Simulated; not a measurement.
Space group Pnma (No. 62). a = 5.552 Å, b = 3.157 Å, c = 6.202 Å, α = 90.00°, β = 90.00°, γ = 90.00°
| atom | site | symmetry | x | y | z |
| --- | --- | --- | --- | --- | --- |
| P | 4c | .m. | 0.6908 | 0.2500 | 0.0641 |
| Ru | 4c | .m. | 0.4911 | 0.2500 | 0.7063 |

Equation of state of this PRu structure (not necessarily the ground state), with shape and atoms relaxed at each volume where symmetry leaves them free. It has no gap at any of these volumes. All numbers below come from an electronic-structure code, DFT PBE, scalar-relativistic, plane waves, PAW.

Settings: cutoff 420 eV, Γ-centred mesh 6×12×6 on the computed 8-atom cell, Gaussian smearing of 0.10 eV; no spin polarisation.

```csv
V (Å³/atom),E − E(largest V) (meV/atom),P (GPa)
11.958,92.06,35.69
12.366,16.32,24.23
12.773,-32.57,14.60
13.181,-58.96,6.58
13.588,-66.80,0.00
13.996,-59.58,-5.31
14.404,-40.28,-9.56
14.947,0.00,-13.95
```

Q: Fit a third-order Birch–Murnaghan equation to E(V).

A: V0 = 13.59 Å³/atom, B0 = 195 GPa, B0' = 5.8.

Cost: 8 runs of about 27 core-minutes in all, on Intel Xeon (Skylake/Cascade Lake) (shared hosts).